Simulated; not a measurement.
# CaNi2 (Fd-3m): a series of runs

The runs below take CaNi2 through single point, equation of state, with PBEsol+D3(BJ).

Everything below comes from runs of the program. Logs are shortened: lines on timing, memory, paths and dates and some standing lists are left out, and cuts for length are marked.

**1. The structure**

Symmetry: Fd-3m, No. 227, cubic system. Conventional cell: a = 7.125 Å, b = 7.125 Å, c = 7.125 Å, α = 90.00°, β = 90.00°, γ = 90.00°. Ni (site symmetry -3m) is surrounded by 6 Ni at 2.52 Å. Ca (site symmetry -43m) has 12 Ni at 2.95 Å and 4 Ca at 3.09 Å as nearest neighbours.

The cell is a database's computed one.

**2. Single point, PBEsol+D3(BJ), collinear spin, ferromagnetic start, 14.17 Å³/atom (volume scaled by 0.94)**

Contents of input.yaml:

```yaml
crystal:
  lattice:
    - [0.0, 3.4899370337, 3.4899370337]
    - [3.4899370337, 0.0, 3.4899370337]
    - [3.4899370337, 3.4899370337, 0.0]
  atoms:
    - { symbol: Ni, position: [0.125, 0.125, 0.625], spin: 1.0 }
    - { symbol: Ni, position: [0.125, 0.625, 0.125], spin: 1.0 }
    - { symbol: Ni, position: [0.625, 0.125, 0.125], spin: 1.0 }
    - { symbol: Ni, position: [0.125, 0.125, 0.125], spin: 1.0 }
    - { symbol: Ca, position: [0.75, 0.75, 0.75] }
    - { symbol: Ca, position: [0.5, 0.5, 0.5] }
hamiltonian:
  xc: pbesol
  pseudopotentials: { kind: paw }
  dispersion: d3bj
magnetization:
  spin_polarized: true
kpoints:
  mp_grid: { grid: [7, 7, 7] }
scf:
  occupations: { method: fermi_dirac, width: 0.05 }
output:
  forces: true
  stress: true
  eigenvalues: true
```

Potentials or basis: built-in PAW.

Launch:

```sh
$ dft run input.yaml --threads 2 --pin off --max-ram 5120MiB --backend cpu --events-out ev --progress --plain --runs-dir out
```

Output:

```text
Warning: RAYON_NUM_THREADS=2 ignored (pool sized by the plan → 2); use --threads N
Engine: dft, x86_64-unknown-linux-gnu
Pseudopotentials: kind: paw
Pseudopotential: Ni, paw, valence charge 18, recommended cutoff 420 eV (normal), Ni.paw
Pseudopotential: Ca, paw, valence charge 10, recommended cutoff 420 eV (normal), Ca.paw
Functional definition: PBEsol
  exchange = pbesol_x
  correlation = pbesol_c
Crystal: 6 atoms, lattice volume = 85.012 Å³
Basis set: ecut = 420 eV, 1687 PW (Γ), exchange–correlation on 72×72×72 points (8 copies of the dense FFT grid, shifted against one another)
Bands: 58, of which v1, the nominal top of the filled ones, is band 46 counted from 1 (45 counted from 0)
Symmetry: 48 space group operations
Space group: Fd-3m (ITA 227), of the structure as read, at distance tolerance 4.4e-5 Å
Magnetic group: BNS 227.128 (UNI 1630), of the structure as read, at distance tolerance 4.4e-5 Å
k-points: 20 of 343
Non-local potential: Ni, projectors of the file, l = 0: 3, l = 1: 2, l = 2: 3, l = 3: 1
Non-local potential: Ca, projectors of the file, l = 0: 3, l = 1: 2, l = 2: 2
PAW form: soft (Blöchl's): semilocal exchange-correlation on the pseudo side does not see the compensation charge
PAW frozen core: Ni, regenerated for the run's functional, and the local potential with it (the file was generated under x = pbe(κ = 0.804, μ = 0.2195149727645171), c = pbe(β = 0.06672455060314922))
PAW frozen core: Ca, regenerated for the run's functional, and the local potential with it (the file was generated under x = pbe(κ = 0.804, μ = 0.2195149727645171), c = pbe(β = 0.06672455060314922))
PAW one-centre angular grid: Ni, 590 points (default); XC on 64 Gauss nodes
PAW one-centre angular grid: Ca, 110 points (default); XC on 64 Gauss nodes
Initial density: superposition of atomic densities (chi_scale 0.1, normalization cell, long waves kept (reshape's long-wave potential 0.00 eV rms))
Starting moments: Σ|m| = 4 μB on 4 of 6 sites
Initial wavefunctions: pseudopotential atomic-orbital guess
Functional: x = pbesol(κ = 0.804, μ = 0.12345679012345678), c = pbesol(β = 0.046)
SCF iter   1: F=—  HF=-26816.549480 eV  |F-HF|=—  |Δ(HF+E_count)|=         —  Δρ=1.56e-1 (↑1.56e-1 ↓8.57e-2)  dr2=3.88e1  dr2_m=1.17e0  M=1.982 μB ∫|m|=2.508 μB  β_m=0.30  ethr=3.10e-3  ⟨swp⟩=8.7  Hψ=10349  notcnv=0  defer=4
Mixer restart at iter 1: flushing history
preconditioner: auto → Kerker (q_TF=auto, 2.764 Å⁻¹)  [metal: Δε(μ)=0.003 eV  Ē_g=9.261 eV  σ=0.050 eV  W_gap=0.01  n_scr=26 (ndim 8)  ℏωp=30.1 eV  f_vac=0.000  D(μ)=6.54/eV (n_scr^D=64)]
spin=Collinear: Kerker preconditioning applied to the charge; magnetization (m = ρ↑ − ρ↓) channel mixes plain (no charge-response kernel on spin).
SCF iter   2: F=—  HF=-26805.855928 eV  |F-HF|=—  |Δ(HF+E_count)|=    1.07e1  Δρ=6.46e-2 (↑2.99e-2 ↓6.46e-2)  dr2=7.76e-1  dr2_m=1.48e0  M=1.421 μB ∫|m|=1.791 μB  β_m=0.29  ethr=3.10e-3  ⟨swp⟩=3.5  Hψ=5137  notcnv=0  defer=142
SCF iter   3: F=—  HF=-26807.238156 eV  |F-HF|=—  |Δ(HF+E_count)|=    1.38e0  Δρ=4.86e-2 (↑3.23e-2 ↓4.86e-2)  dr2=2.48e-1  dr2_m=1.18e0  M=1.212 μB ∫|m|=1.552 μB  β_m=0.33  ethr=8.44e-4  ⟨swp⟩=2.2  Hψ=3991  notcnv=0  defer=152
SCF iter   4: F=—  HF=-26809.426577 eV  |F-HF|=—  |Δ(HF+E_count)|=    2.19e0  Δρ=5.15e-2 (↑1.13e-2 ↓5.15e-2)  dr2=1.01e0  dr2_m=6.98e-1  M=0.714 μB ∫|m|=0.982 μB  β_m=0.55  ethr=2.70e-4  ⟨swp⟩=2.5  Hψ=3668  notcnv=0  defer=152
SCF iter   5: F=—  HF=-26811.092363 eV  |F-HF|=—  |Δ(HF+E_count)|=    1.67e0  Δρ=1.82e-2 (↑1.82e-2 ↓4.70e-3)  dr2=1.88e-1  dr2_m=4.75e-2  M=0.226 μB ∫|m|=0.346 μB  β_m=0.85  ethr=2.70e-4  ⟨swp⟩=4.0  Hψ=5165  notcnv=0  defer=152
SCF iter   6: F=—  HF=-26811.034116 eV  |F-HF|=—  |Δ(HF+E_count)|=   5.82e-2  Δρ=5.91e-3 (↑5.91e-3 ↓2.71e-3)  dr2=3.30e-2  dr2_m=2.63e-3  M=0.054 μB ∫|m|=0.101 μB  β_m=0.93  ethr=2.04e-4  ⟨swp⟩=2.0  Hψ=2973  notcnv=0  defer=158
SCF iter   7: F=—  HF=-26811.032809 eV  |F-HF|=—  |Δ(HF+E_count)|=   1.31e-3  Δρ=1.12e-3 (↑1.12e-3 ↓8.40e-4)  dr2=2.71e-3  dr2_m=5.97e-5  M=0.012 μB ∫|m|=0.023 μB  β_m=0.96  ethr=3.59e-5  ⟨swp⟩=2.3  Hψ=3462  notcnv=0  defer=158
SCF iter   8: F=—  HF=-26811.033848 eV  |F-HF|=—  |Δ(HF+E_count)|=   1.04e-3  Δρ=7.43e-4 (↑7.43e-4 ↓6.97e-4)  dr2=1.60e-3  dr2_m=4.01e-6  M=0.002 μB ∫|m|=0.006 μB  β_m=0.98  ethr=2.94e-6  ⟨swp⟩=1.6  Hψ=2532  notcnv=0  defer=158
SCF iter   9: F=—  HF=-26811.033979 eV  |F-HF|=—  |Δ(HF+E_count)|=   1.32e-4  Δρ=4.64e-4 (↑3.22e-4 ↓4.64e-4)  dr2=4.62e-4  dr2_m=5.07e-6  M=-0.002 μB ∫|m|=0.002 μB  β_m=0.99  ethr=1.74e-6  ⟨swp⟩=1.4  Hψ=2381  notcnv=0  defer=158
SCF iter  10: F=—  HF=-26811.033972 eV  |F-HF|=—  |Δ(HF+E_count)|=   7.17e-6  Δρ=6.66e-5 (↑6.66e-5 ↓2.42e-5)  dr2=4.36e-6  dr2_m=5.15e-7  M=-0.001 μB ∫|m|=0.001 μB  β_m=1.00  ethr=5.03e-7  ⟨swp⟩=2.0  Hψ=3039  notcnv=0  defer=158
SCF iter  11: F=—  HF=-26811.033971 eV  |F-HF|=—  |Δ(HF+E_count)|=   5.45e-7  Δρ=2.55e-5 (↑2.49e-5 ↓2.55e-5)  dr2=1.75e-6  dr2_m=6.88e-10  M=0.000 μB ∫|m|=0.000 μB  β_m=0.95  ethr=4.74e-9  ⟨swp⟩=1.9  Hψ=2982  notcnv=0  defer=158
SCF iter  12: F=—  HF=-26811.033971 eV  |F-HF|=—  |Δ(HF+E_count)|=   7.30e-9  Δρ=7.24e-6 (↑7.24e-6 ↓4.12e-6)  dr2=7.86e-8  dr2_m=2.17e-9  M=0.000 μB ∫|m|=0.000 μB  β_m=0.98  ethr=1.90e-9  ⟨swp⟩=2.0  Hψ=3127  notcnv=0  defer=158
SCF iter  13: F=—  HF=-26811.033971 eV  |F-HF|=—  |Δ(HF+E_count)|=   2.34e-9  Δρ=2.16e-6 (↑2.16e-6 ↓1.26e-6)  dr2=7.71e-9  dr2_m=1.65e-10  M=0.000 μB ∫|m|=0.000 μB  β_m=0.99  ethr=8.54e-11  ⟨swp⟩=2.0  Hψ=3346  notcnv=0  defer=158
SCF iter  14: F=-26811.033971 eV  HF=-26811.033971 eV  |F-HF|=2.55e-11  |Δ(HF+E_count)|=  1.09e-11  Δρ=1.08e-7 (↑1.08e-7 ↓1.08e-7)  dr2=2.84e-11  dr2_m=2.25e-14  M=0.000 μB ∫|m|=0.000 μB  ethr=8.38e-12  ⟨swp⟩=8.0  Hψ=8679  notcnv=0
SCF 1 converged in 14 iterations: F = -26811.033971 eV  dr2 = 2.84e-11
WARN: the starting moments were not kept: the SCF closed with an absolute magnetisation of 5.7e-7 μB, where they sum to 4 μB in size (4 sites). That is at most 0.1 of that sum. Measured as dr2_m measures the in/out step, that magnetisation stands 1.0e-13 eV from none, at or under the dr2_threshold of 1.0e-7 eV: it is no larger than a step whose dr2_m would equal this threshold. The system may hold no moment; this SCF shows only that its start led to no more than that. To try another start: raise the starting moments (crystal.atoms[].spin, magnetization.per_species, magnetization.initial_magnetization, or on a non-collinear deck that types none of these the spinor_matrix: blocks that start its atoms; where the total moment is fixed, keep their sum and leave initial_magnetization as it is; typed ones take the place of any that the run laid by itself, positive ones on a crystal's lanthanoids without a Hubbard term where scf.initial_density.shell_occupations: [] is typed) or, if the notice of its spin-set hold's release reads "site moments contracting" or "site moments show no strong build", lengthen the hold (scf.mixing.spin_hold: { on: { confirm: 4 } }). Each may lead to a state that holds a moment. A second SCF, from the converged charge density, with the starting moments and any scf.initial_density.shell_occupations laid on it anew, would have followed, and was not run: the deck does not ask for one (magnetization.retry_lost_moments is false, the default). To let it run, set magnetization.retry_lost_moments: true and run the deck again, where that key's refused combinations let it; where memory then withholds it, that run's warning says so.
SCF converged after 14 iterations
Magnetization: 0.0000 μB (46.0000 up, 46.0000 down)
Absolute magnetization: 0.0000 μB (∫|ρ↑−ρ↓|, with the PAW one-centre terms)
Spin contamination: 0.0000 ħ² per cell (⟨S²⟩ above its minimum at these occupations)
Per-site moments (μB) at R_I (Å): [(6.466474501290507e-8, 1.0179502337578754), (6.466474468935665e-8, 1.0179502337578754), (6.46647450832292e-8, 1.0179502337578754), (6.466474486948483e-8, 1.0179502337578754), (-2.3690321917864845e-8, 1.193652454783471), (-2.3690320877363786e-8, 1.193652454783471)]
Free energy (F): -26811.033971 eV
Harris-Foulkes:  -26811.033971 eV  (|F-HF|=2.55e-11)
Internal energy: -26810.986533 eV  (E = F + TS)
E sigma→0 (E₀):  -26811.010252 eV
Entropy (-TS):   -0.047438 eV (-7.906 meV/atom)
Fermi energy:    14.498466 eV
--- Per-component energies (eV) ---
  E_band       = -1502.379481
  E_kinetic    = 1705.015509
  E_local      = -18066.229075  (includes V_loc(G=0)·N_el)
  E_nonlocal   = 2679.963260
  E_hartree    = 7598.837752
  E_xc         = -613.451351
  E_vxc        = -783.206085  (∫ρ·V_xc dr)
  E_paw        = -8059.547222  (= ΣΔE_a)
  E_vpaw       = -2235.601045  (= ΣTr[D̂ρ^β])
  E_aug_tail   = 0.001842  (compensation charges beyond the density's cutoff)
  E_ewald      = -12053.978959
  E_disp       = -2.625035  (pairwise vdW)
  E_core_change = 1.026744  (= ΣΔE_core)
  E_smearing   = -0.047438  (= −TS)
  E_closure    = 0.000000  (closes the sum)
  Σ components = -26811.033971   (vs F -26811.033971, Δ=0.00e0)
--- Forces (eV/Å), atoms counted from 1 ---
  atom   1  Ni     0.00000000    -0.00000000     0.00000000
  atom   2  Ni     0.00000000    -0.00000000    -0.00000000
  atom   3  Ni     0.00000000    -0.00000000    -0.00000000
  atom   4  Ni     0.00000000    -0.00000000     0.00000000
  atom   5  Ca     0.00000000    -0.00000000    -0.00000000
  atom   6  Ca    -0.00000000    -0.00000000    -0.00000000
  max |Σ_I F_I| component: 4.63e-18 eV/Å
--- Stress (GPa, compression-positive) ---
       -0.789443       0.000000      -0.000000
        0.000000      -0.789443       0.000000
        0.000000      -0.000000      -0.789443
  P = ⅓ Tr σ = -0.7894 GPa (-7.894 kbar)
--- Band table (eV; the first three rows and the last of 40) ---
  k-point 0 ↑: bands = ["-88.0961", "-88.0703", "-88.0703", "-88.0703", "-48.8509", "-48.7011", "-48.7011", "-48.7011", "-48.6069", "-48.6069", "-48.5699", "-48.5699", "-48.5699", "-48.5363", "-48.5363", "-48.5363", "-25.4122", "-25.1900", "-6.7554", "-6.7554", "-6.7554", "-6.3384", "-6.3384", "-6.3384", "7.2164", "10.7632", "11.1186", "11.1186", "11.1186", "12.0306", "12.0306", "12.0738", "12.0738", "12.0738", "13.6283", "13.6283", "13.6283", "13.6824", "13.6824", "13.6824", "13.7296", "13.7296", "14.6655", "14.6655", "14.6655", "14.8642", "14.8642", "15.0844", "15.0844", "15.0844", "15.3081", "17.3681", "17.3681", "17.3681", "20.9940", "20.9940", "22.6058", "22.6058"]
[... 3 lines left out ...]
```

It took 7.8 s on 2 threads of Intel Xeon 6975P-C (Granite Rapids), shared host; peak memory 0.58 GiB.

Results:

- Free energy: -26811.0340 eV
- Pressure: -0.8 GPa
- Band gap on the k mesh: none (metal or under the smearing width)
- Net moment: 0.00 μB per cell
- Absolute moment: 0.00 μB per cell

Caveat: pairwise dispersion overbinds metals, which lowers pressure and volume; the PAW data sets come from PBE, with cores solved anew for the run's functional, which leaves a small shift of forces and pressure; the starting moments weren't kept.

**3. Single point, PBEsol+D3(BJ), collinear spin, ferromagnetic start, 14.47 Å³/atom (volume scaled by 0.96)**

input.yaml: that of step 2 with these lines changed.

```diff
@@ -2,5 +2,5 @@
   lattice:
-    - [0.0, 3.4899370337, 3.4899370337]
-    - [3.4899370337, 0.0, 3.4899370337]
-    - [3.4899370337, 3.4899370337, 0.0]
+    - [0.0, 3.5145148648, 3.5145148648]
+    - [3.5145148648, 0.0, 3.5145148648]
+    - [3.5145148648, 3.5145148648, 0.0]
   atoms:
@@ -26 +26,5 @@
   eigenvalues: true
+  write_density: true
+  write_potential: true
+  elf: true
+  volumetric_format: npy
```

Potentials or basis: built-in PAW.

Launch:

```sh
$ dft run input.yaml --threads 2 --pin off --max-ram 5120MiB --backend cpu --events-out ev --progress --plain --runs-dir out
```

Wall time 7.8 s (2 threads of Intel Xeon 6975P-C (Granite Rapids), shared host); peak memory 0.59 GiB.

Results (log left out):

| Item | Value |
| --- | --- |
| Free energy | -26811.0120 eV |
| Pressure | -3.1 GPa |
| Band gap on the k mesh | none (metal or under the smearing width) |
| Net moment | 0.00 μB per cell |
| Absolute moment | 0.00 μB per cell |

Caveat: pairwise dispersion overbinds metals, which lowers pressure and volume; the PAW data sets come from PBE, with cores solved anew for the run's functional, which leaves a small shift of forces and pressure; the starting moments weren't kept.

**4. Single point, PBEsol+D3(BJ), collinear spin, ferromagnetic start, 14.77 Å³/atom (volume scaled by 0.98)**

input.yaml: that of step 3 with these lines changed.

```diff
@@ -2,5 +2,5 @@
   lattice:
-    - [0.0, 3.5145148648, 3.5145148648]
-    - [3.5145148648, 0.0, 3.5145148648]
-    - [3.5145148648, 3.5145148648, 0.0]
+    - [0.0, 3.5387536643, 3.5387536643]
+    - [3.5387536643, 0.0, 3.5387536643]
+    - [3.5387536643, 3.5387536643, 0.0]
   atoms:
@@ -26,5 +26 @@
   eigenvalues: true
-  write_density: true
-  write_potential: true
-  elf: true
-  volumetric_format: npy
```

Launch:

```sh
$ dft run input.yaml --threads 2 --pin off --max-ram 5120MiB --backend cpu --events-out ev --progress --plain --runs-dir out
```

Wall time 8.7 s (2 threads of Intel Xeon 6975P-C (Granite Rapids), shared host); peak memory 0.57 GiB.

The run converged. Its results:

| Item | Value |
| --- | --- |
| Free energy | -26810.9657 eV |
| Pressure | -5.1 GPa |
| Band gap on the k mesh | none (metal or under the smearing width) |
| Net moment | 0.00 μB per cell |
| Absolute moment | 0.00 μB per cell |

Caveat: pairwise dispersion overbinds metals, which lowers pressure and volume; the PAW data sets come from PBE, with cores solved anew for the run's functional, which leaves a small shift of forces and pressure; the starting moments weren't kept.

**5. Single point, PBEsol+D3(BJ), collinear spin, ferromagnetic start, 15.07 Å³/atom**

input.yaml: that of step 4 with these lines changed.

```diff
@@ -2,5 +2,5 @@
   lattice:
-    - [0.0, 3.5387536643, 3.5387536643]
-    - [3.5387536643, 0.0, 3.5387536643]
-    - [3.5387536643, 3.5387536643, 0.0]
+    - [0.0, 3.5626648874, 3.5626648874]
+    - [3.5626648874, 0.0, 3.5626648874]
+    - [3.5626648874, 3.5626648874, 0.0]
   atoms:
```

Launch:

```sh
$ dft run input.yaml --threads 2 --pin off --max-ram 5120MiB --backend cpu --events-out ev --progress --plain --runs-dir out
```

Run time: 6.6 s. Hardware: 2 threads of Intel Xeon 6975P-C (Granite Rapids), shared host; peak memory 0.58 GiB.

Results (log left out):

```yaml
Free_energy: -26810.8979 eV
Pressure: -6.9 GPa
Band_gap_on_the_k_mesh: none (metal or under the smearing width)
Net_moment: 0.00 μB per cell
Absolute_moment: 0.00 μB per cell
```

Caveat: pairwise dispersion overbinds metals, which lowers pressure and volume; the PAW data sets come from PBE, with cores solved anew for the run's functional, which leaves a small shift of forces and pressure; the starting moments weren't kept.

**6. Single point, PBEsol+D3(BJ), collinear spin, ferromagnetic start, 15.37 Å³/atom (volume scaled by 1.02)**

input.yaml: that of step 5 with these lines changed.

```diff
@@ -2,5 +2,5 @@
   lattice:
-    - [0.0, 3.5626648874, 3.5626648874]
-    - [3.5626648874, 0.0, 3.5626648874]
-    - [3.5626648874, 3.5626648874, 0.0]
+    - [0.0, 3.5862593822, 3.5862593822]
+    - [3.5862593822, 0.0, 3.5862593822]
+    - [3.5862593822, 3.5862593822, 0.0]
   atoms:
```

Potentials or basis: built-in PAW.

Launch:

```sh
$ dft run input.yaml --threads 2 --pin off --max-ram 5120MiB --backend cpu --events-out ev --progress --plain --runs-dir out
```

Wall time 9.5 s (2 threads of Intel Xeon 6975P-C (Granite Rapids), shared host); peak memory 0.59 GiB.

It converged, with:

* Free energy: -26810.8109 eV
* Pressure: -8.5 GPa
* Band gap on the k mesh: none (metal or under the smearing width)
* Net moment: 0.00 μB per cell
* Absolute moment: 0.00 μB per cell

Caveat: pairwise dispersion overbinds metals, which lowers pressure and volume; the PAW data sets come from PBE, with cores solved anew for the run's functional, which leaves a small shift of forces and pressure; the starting moments weren't kept.

**7. Single point, PBEsol+D3(BJ), collinear spin, ferromagnetic start, 15.68 Å³/atom (volume scaled by 1.04)**

input.yaml: that of step 6 with these lines changed.

```diff
@@ -2,5 +2,5 @@
   lattice:
-    - [0.0, 3.5862593822, 3.5862593822]
-    - [3.5862593822, 0.0, 3.5862593822]
-    - [3.5862593822, 3.5862593822, 0.0]
+    - [0.0, 3.6095474333, 3.6095474333]
+    - [3.6095474333, 0.0, 3.6095474333]
+    - [3.6095474333, 3.6095474333, 0.0]
   atoms:
```

Launch:

```sh
$ dft run input.yaml --threads 2 --pin off --max-ram 5120MiB --backend cpu --events-out ev --progress --plain --runs-dir out
```

Wall time 8.7 s (2 threads of Intel Xeon 6975P-C (Granite Rapids), shared host); peak memory 0.58 GiB.

Results (log left out):

```yaml
Free_energy: -26810.7069 eV
Pressure: -9.9 GPa
Band_gap_on_the_k_mesh: none (metal or under the smearing width)
Net_moment: 0.00 μB per cell
Absolute_moment: 0.00 μB per cell
```

Caveat: pairwise dispersion overbinds metals, which lowers pressure and volume; the PAW data sets come from PBE, with cores solved anew for the run's functional, which leaves a small shift of forces and pressure; the starting moments weren't kept.

**8. Single point, PBEsol+D3(BJ), collinear spin, ferromagnetic start, 15.98 Å³/atom (volume scaled by 1.06)**

input.yaml: that of step 7 with these lines changed.

```diff
@@ -2,5 +2,5 @@
   lattice:
-    - [0.0, 3.6095474333, 3.6095474333]
-    - [3.6095474333, 0.0, 3.6095474333]
-    - [3.6095474333, 3.6095474333, 0.0]
+    - [0.0, 3.6325388012, 3.6325388012]
+    - [3.6325388012, 0.0, 3.6325388012]
+    - [3.6325388012, 3.6325388012, 0.0]
   atoms:
@@ -26 +26,5 @@
   eigenvalues: true
+  write_density: true
+  write_potential: true
+  elf: true
+  volumetric_format: npy
```

Launch:

```sh
$ dft run input.yaml --threads 2 --pin off --max-ram 5120MiB --backend cpu --events-out ev --progress --plain --runs-dir out
```

Run time: 7.6 s. Hardware: 2 threads of Intel Xeon 6975P-C (Granite Rapids), shared host; peak memory 0.59 GiB.

Results (log left out):

```
Free energy            : -26810.5876 eV
Pressure               : -11.2 GPa
Band gap on the k mesh : none (metal or under the smearing width)
Net moment             : 0.00 μB per cell
Absolute moment        : 0.00 μB per cell
```

Caveat: pairwise dispersion overbinds metals, which lowers pressure and volume; the PAW data sets come from PBE, with cores solved anew for the run's functional, which leaves a small shift of forces and pressure; the starting moments weren't kept.

**9. Equation of state, PBEsol+D3(BJ), collinear spin, ferromagnetic start**

Potentials or basis: built-in PAW.

No new run: the results of the series are fitted here.

What came out:

| Item | Value |
| --- | --- |
| Equilibrium volume | 14.07 Å³/atom (rough: see the caveat) |
| Bulk modulus | 117 GPa (rough) |

Energy against volume, from the lowest point:
```csv
volume (Å³/atom),energy (meV/atom)
14.169,0.00
14.470,3.67
14.772,11.37
15.073,22.67
15.375,37.17
15.676,54.52
15.978,74.39
```

Caveat: the minimum lies near or beyond the end of the volumes run.
